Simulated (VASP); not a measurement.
# CuCl (F-43m) in VASP: single point with PBE+U

Aim: the single point of CuCl with PBE+U.

Everything below comes from runs of VASP 6.6.1. Logs are shortened: lines on timing, memory, paths and dates and some standing lists are left out, and cuts for length are marked.

**Measured values to compare with.**

From a printed reference work, data compilation, for a bulk crystal of CuCl at 4.2 K: band gap 3.399 eV (direct).

The runs below are set against these values where they give the same quantity.

## Step 1: The cell of the first run

The structure is cubic, space group F-43m (No. 216). Conventional cell: a = 5.406 Å, b = 5.406 Å, c = 5.406 Å, α = 90.00°, β = 90.00°, γ = 90.00°. Cu (site symmetry -43m) has 4 Cl at 2.34 Å within 3.1 Å. Within 3.1 Å of Cl (site symmetry -43m) lie 4 Cu at 2.34 Å.

## Step 2: Single point, PBE+U, collinear spin

File INCAR:

```
SYSTEM = CuCl
PREC     = Accurate       ! precision mode
ENCUT    = 600            ! plane-wave cutoff, eV
EDIFF    = 1E-6           ! SCF threshold, eV
ISMEAR   = -1             ! smearing method
SIGMA    = 0.05           ! smearing width, eV
LREAL    = .False.        ! projectors in reciprocal space
LASPH    = .True.         ! aspherical terms in the spheres
NELM     = 200            ! most SCF steps
ALGO     = Normal         ! electronic algorithm
ISIF     = 2              ! what is computed and relaxed
LWAVE    = .False.        ! write WAVECAR
LCHARG   = .False.        ! write CHGCAR
ISPIN    = 2              ! spin polarisation
MAGMOM   = 1 -1 0 0       ! initial moments
LORBIT   = 11             ! projections on sites
LMAXMIX  = 4              ! l up to which the mixer works
LDAU     = .True.         ! DFT+U
LDAUTYPE = 2            
LDAUL    = 2 -1           ! shell
LDAUU    = 2.6 0          ! U, eV
LDAUJ    = 0 0          
LDAUPRINT= 1            
GGA      = PE             ! functional
ISYM     = 0            
NBANDS   = 30             ! bands
GGA_COMPAT= .False.
```

File KPOINTS:

```
Automatic mesh
0
Gamma
  7 7 4
  0 0 0
```

File POSCAR:

```
CuCl
1.0
    0.0000000000      2.7028500000      2.7028500000
    2.7028500000      0.0000000000      2.7028500000
    5.4057000000      5.4057000000      0.0000000000
Cu Cl
2 2
Direct
    0.0000000000      0.0000000000      0.0000000000
    0.0000000000      0.0000000000      0.5000000000
    0.7500000000      0.7500000000      0.3750000000
    0.7500000000      0.7500000000      0.8750000000
```

Potentials or basis: VASP PAW PBE potentials, release 64 (Cu, Cl).

Launch:

```console
$ cat potpaw_PBE.64/Cu/POTCAR potpaw_PBE.64/Cl/POTCAR > POTCAR
$ mpirun -np 1 vasp_std > vasp.out
```

OUTCAR:

```text
SYSTEM = CuCl
   PREC = Accurate
   ENCUT = 600
   EDIFF = 1E-6
   ISMEAR = -1
   LREAL = .False.
   LASPH = .True.
   NELM = 200
   ISIF = 2
   ISPIN = 2
   LORBIT = 11
   GGA = PE
   ISYM = 0

 ion  position               nearest neighbor table
   1  0.000  0.000  0.000-   4 2.34   4 2.34   4 2.34   3 2.34
   2  0.000  0.000  0.500-   3 2.34   3 2.34   3 2.34   4 2.34
   3  0.750  0.750  0.375-   2 2.34   2 2.34   2 2.34   1 2.34
   4  0.750  0.750  0.875-   1 2.34   1 2.34   1 2.34   2 2.34

IMPORTANT INFORMATION: All symmetrisations will be switched off!
NOSYMM: (Re-)initialisation of all symmetry stuff for point group C_1.

----------------------------------------------------------------------------------------

                                     Primitive cell

  volume of cell :      78.9816

  direct lattice vectors                    reciprocal lattice vectors
     0.000000000  2.702850000  2.702850000    -0.184989918  0.184989918  0.184989918
     2.702850000  0.000000000  2.702850000     0.184989918 -0.184989918  0.184989918
     5.405700000  5.405700000  0.000000000     0.092494959  0.092494959 -0.092494959

  length of vectors
     3.822407127  3.822407127  7.644814254     0.320411937  0.320411937  0.160205968

  position of ions in fractional coordinates (direct lattice)
     0.000000000  0.000000000  0.000000000
     0.000000000  0.000000000  0.500000000
     0.750000000  0.750000000  0.375000000
     0.750000000  0.750000000  0.875000000

  ion indices of the primitive-cell ions
   primitive index   ion index
                 1           1
                 2           2
                 3           3
                 4           4

----------------------------------------------------------------------------------------

 KPOINTS: Automatic mesh

Automatic generation of k-mesh.
 Grid dimensions read from file:
 generate k-points for:    7    7    4

 Generating k-lattice:

  Cartesian coordinates                     Fractional coordinates (reciprocal lattice)
    -0.026427131  0.026427131  0.026427131     0.142857143  0.000000000  0.000000000
     0.026427131 -0.026427131  0.026427131     0.000000000  0.142857143  0.000000000
     0.023123740  0.023123740 -0.023123740     0.000000000  0.000000000  0.250000000

  Length of vectors
     0.045773134  0.045773134  0.040051492

  Shift w.r.t. Gamma in fractional coordinates (k-lattice)
     0.000000000  0.000000000  0.000000000

 -----------------------------------------------------------------------------
|                                                                             |
|           W    W    AA    RRRRR   N    N  II  N    N   GGGG   !!!           |
|           W    W   A  A   R    R  NN   N  II  NN   N  G    G  !!!           |
|           W    W  A    A  R    R  N N  N  II  N N  N  G       !!!           |
|           W WW W  AAAAAA  RRRRR   N  N N  II  N  N N  G  GGG   !            |
|           WW  WW  A    A  R   R   N   NN  II  N   NN  G    G                |
|           W    W  A    A  R    R  N    N  II  N    N   GGGG   !!!           |
|                                                                             |
|     Your reciprocal lattice and k-lattice belong to different lattice       |
|     classes:                                                                |
|                                                                             |
|        The reciprocal lattice is rhombohedral (trigonal),                   |
|        whereas your k-lattice is base-centered monoclinic.                  |
|                                                                             |
|     Results are often still useful ...                                      |
|                                                                             |
 -----------------------------------------------------------------------------

 WARNING: IBZKPT: internal override: KBLOWUP is changed to .FALSE.
[... 121 lines left out ...]
  o =  0.9514  v =  0.5657 -0.5818  0.0000 -0.5844 -0.0000  0.0000  0.0000  0.0000  0.0000  0.0000      0.0000  0.0000  0.0000  0.0000  0.0000  0.0000  0.0000  0.0000  0.0000  0.0000
  o =  0.9514  v =  0.8239  0.4290 -0.0000  0.3704  0.0000  0.0000  0.0000  0.0000  0.0000  0.0000      0.0000  0.0000  0.0000  0.0000  0.0000  0.0000  0.0000  0.0000  0.0000  0.0000
  o =  0.9514  v = -0.0352  0.6909  0.0000 -0.7221  0.0001  0.0000  0.0000  0.0000  0.0000  0.0000      0.0000  0.0000  0.0000  0.0000  0.0000  0.0000  0.0000  0.0000  0.0000  0.0000
  o =  0.9515  v =  0.0000  0.0000  0.0000  0.0000  0.0000  0.5773 -0.5778 -0.0000 -0.5770 -0.0000      0.0000  0.0000  0.0000  0.0000  0.0000  0.0000  0.0000  0.0000  0.0000  0.0000
  o =  0.9515  v =  0.0000  0.0000  0.0000  0.0000  0.0000  0.8165  0.4173  0.0001  0.3991 -0.0000      0.0000  0.0000  0.0000  0.0000  0.0000  0.0000  0.0000  0.0000  0.0000  0.0000
  o =  0.9515  v =  0.0000  0.0000  0.0000  0.0000  0.0000 -0.0102  0.7014  0.0000 -0.7127 -0.0001      0.0000  0.0000  0.0000  0.0000  0.0000  0.0000  0.0000  0.0000  0.0000  0.0000

atom =   2  type =  1  l = 2

 onsite density matrix

spin component  1

  0.9515  0.0000  0.0000  0.0000 -0.0000
  0.0000  0.9515  0.0000 -0.0000 -0.0000
  0.0000  0.0000  0.9448  0.0000  0.0000
  0.0000 -0.0000  0.0000  0.9515  0.0000
 -0.0000 -0.0000  0.0000  0.0000  0.9448

spin component  2

  0.9514  0.0000 -0.0000  0.0000  0.0000
  0.0000  0.9514 -0.0000 -0.0000  0.0000
 -0.0000 -0.0000  0.9448 -0.0000 -0.0000
  0.0000 -0.0000 -0.0000  0.9514 -0.0000
  0.0000  0.0000 -0.0000 -0.0000  0.9448

 occupancies and eigenvectors

  o =  0.9448  v =  0.0000  0.0000  0.0000  0.0000  0.0000 -0.0000 -0.0000  0.1106  0.0000  0.9939      0.0000  0.0000  0.0000  0.0000  0.0000  0.0000  0.0000  0.0000  0.0000  0.0000
  o =  0.9448  v =  0.0000  0.0000  0.0000  0.0000  0.0000 -0.0000 -0.0000 -0.9939 -0.0000  0.1106      0.0000  0.0000  0.0000  0.0000  0.0000  0.0000  0.0000  0.0000  0.0000  0.0000
  o =  0.9448  v =  0.0000  0.0001 -0.0311 -0.0001  0.9995  0.0000  0.0000  0.0000  0.0000  0.0000      0.0000  0.0000  0.0000  0.0000  0.0000  0.0000  0.0000  0.0000  0.0000  0.0000
  o =  0.9448  v =  0.0001  0.0000 -0.9995  0.0001 -0.0311  0.0000  0.0000  0.0000  0.0000  0.0000      0.0000  0.0000  0.0000  0.0000  0.0000  0.0000  0.0000  0.0000  0.0000  0.0000
  o =  0.9514  v =  0.0000  0.0000  0.0000  0.0000  0.0000  0.5625 -0.5850  0.0000 -0.5842  0.0000      0.0000  0.0000  0.0000  0.0000  0.0000  0.0000  0.0000  0.0000  0.0000  0.0000
  o =  0.9514  v =  0.0000  0.0000  0.0000  0.0000  0.0000  0.8256  0.3606 -0.0000  0.4339 -0.0000      0.0000  0.0000  0.0000  0.0000  0.0000  0.0000  0.0000  0.0000  0.0000  0.0000
  o =  0.9514  v =  0.0000  0.0000  0.0000  0.0000  0.0000 -0.0431 -0.7264  0.0000  0.6859 -0.0000      0.0000  0.0000  0.0000  0.0000  0.0000  0.0000  0.0000  0.0000  0.0000  0.0000
  o =  0.9515  v =  0.5751 -0.5781  0.0000 -0.5788 -0.0000  0.0000  0.0000  0.0000  0.0000  0.0000      0.0000  0.0000  0.0000  0.0000  0.0000  0.0000  0.0000  0.0000  0.0000  0.0000
  o =  0.9515  v =  0.8180  0.3950  0.0001  0.4182  0.0000  0.0000  0.0000  0.0000  0.0000  0.0000      0.0000  0.0000  0.0000  0.0000  0.0000  0.0000  0.0000  0.0000  0.0000  0.0000
  o =  0.9515  v = -0.0131 -0.7140  0.0000  0.7001  0.0001  0.0000  0.0000  0.0000  0.0000  0.0000      0.0000  0.0000  0.0000  0.0000  0.0000  0.0000  0.0000  0.0000  0.0000  0.0000

 number of electron      36.0000016 magnetization      -0.0000000

 Free energy of the ion-electron system (eV)
  ---------------------------------------------------
  ext. energy  EPLUGINS =         0.00000000
  ---------------------------------------------------
  free energy    TOTEN  =       -11.32950877 eV

  energy without entropy =      -11.32950831  energy(sigma->0) =      -11.32950854

 E-fermi :   4.0291     XC(G=0):  -9.3824

 val. band max:        3.4235020972   @ k =   0.0000   0.0000   0.0000
 cond. band min:       4.5423357126   @ k =   0.0000   0.0000   0.0000
 fundamental gap:      1.1188336154
 Fermi energy:         4.0291138981

 spin component 1

 k-point     1 :       0.0000    0.0000    0.0000
  band No.  band energies     occupation
      1     -13.1205      1.00000
      2     -12.6816      1.00000
      3      -2.6998      1.00000
      4      -1.2248      1.00000
      5      -1.2248      1.00000
      6      -1.2248      1.00000
[... 1577 lines left out ...]
     29      16.3931      0.00000
     30      16.9033      0.00000

 [... further k-points ...]

------------------------ aborting loop because EDIFF is reached ----------------------------------------

  FORCE on cell =-STRESS in cart. coord.  units (eV):
  Direction    XX          YY          ZZ          XY          YZ          ZX
  --------------------------------------------------------------------------------------
  -------------------------------------------------------------------------------------
  Total        0.4553278      0.4553274      0.4552752     -0.0001376      0.0002138      0.0002116
  in kB        9.2365325      9.2365236      9.2354654     -0.0027917      0.0043372      0.0042914
  external PRESSURE =       9.2361738 kB  Pullay stress =       0.0000000 kB

 VOLUME and BASIS-vectors are now :
 -----------------------------------------------------------------------------
  energy-cutoff  :      600.00
  volume of cell :       78.98
      direct lattice vectors                 reciprocal lattice vectors
     0.000000000  2.702850000  2.702850000    -0.184989918  0.184989918  0.184989918
     2.702850000  0.000000000  2.702850000     0.184989918 -0.184989918  0.184989918
     5.405700000  5.405700000  0.000000000     0.092494959  0.092494959 -0.092494959

 POSITION                                       TOTAL-FORCE (eV/Angst)
 -----------------------------------------------------------------------------------
      0.00000      0.00000      0.00000         0.000089      0.000091     -0.000070
      2.70285      2.70285      0.00000         0.000038      0.000038     -0.000020
      4.05428      4.05428      4.05428        -0.000065     -0.000066      0.000046
      6.75713      6.75713      4.05428        -0.000062     -0.000063      0.000043
 -----------------------------------------------------------------------------------
    total drift:                                0.000043      0.000043     -0.000033

  FREE ENERGIE OF THE ION-ELECTRON SYSTEM (eV)
  ---------------------------------------------------
  free  energy   TOTEN  =       -11.3295087674 eV

  energy  without entropy=      -11.3295083129  energy(sigma->0) =      -11.32950854

 total charge

# of ion       s       p       d       tot
------------------------------------------
    1        0.267   0.249   9.465   9.981
    2        0.267   0.249   9.465   9.981
    3        1.586   3.513   0.000   5.099
    4        1.586   3.513   0.000   5.099
--------------------------------------------------
tot          3.707   7.523  18.930  30.160

 magnetization (x)

# of ion       s       p       d       tot
------------------------------------------
    1       -0.000  -0.000   0.000   0.000
    2        0.000   0.000  -0.000  -0.000
    3       -0.000  -0.000   0.000  -0.000
    4        0.000   0.000   0.000   0.000
--------------------------------------------------
tot          0.000   0.000   0.000   0.000
```

Run time: 5.1 min. Hardware: 1 thread of Intel Xeon 6975P-C (Granite Rapids), shared host; peak memory 0.56 GiB.

What came out:

```yaml
Free_energy: -11.3295 eV
Pressure: 0.9 GPa
Band_gap_on_the_k_mesh: 1.12 eV
Net_moment: 0.00 μB per cell
Valence_electrons_inside_the_program's_atomic_spheres: Cu 9.98; Cl 5.10
```

Eigenvalues of the final occupation matrices:
```
    site  spin  trace               eigenvalues
site 1 d     1   4.74  0.94 0.94 0.95 0.95 0.95
site 1 d     2   4.74  0.94 0.94 0.95 0.95 0.95
site 2 d     1   4.74  0.94 0.94 0.95 0.95 0.95
site 2 d     2   4.74  0.94 0.94 0.95 0.95 0.95
```

## Step 3: Against experiment

Step 2. A measured gap of CuCl is 3.399 eV (direct; 4.2 K; a printed reference work, data compilation); the calculated 1.12 eV misses it by -2.28 eV. So large a miss can be the level of theory's own, or it may mean another phase, state or a wrong row. The value is that of PBE+U, without temperature or zero-point motion.
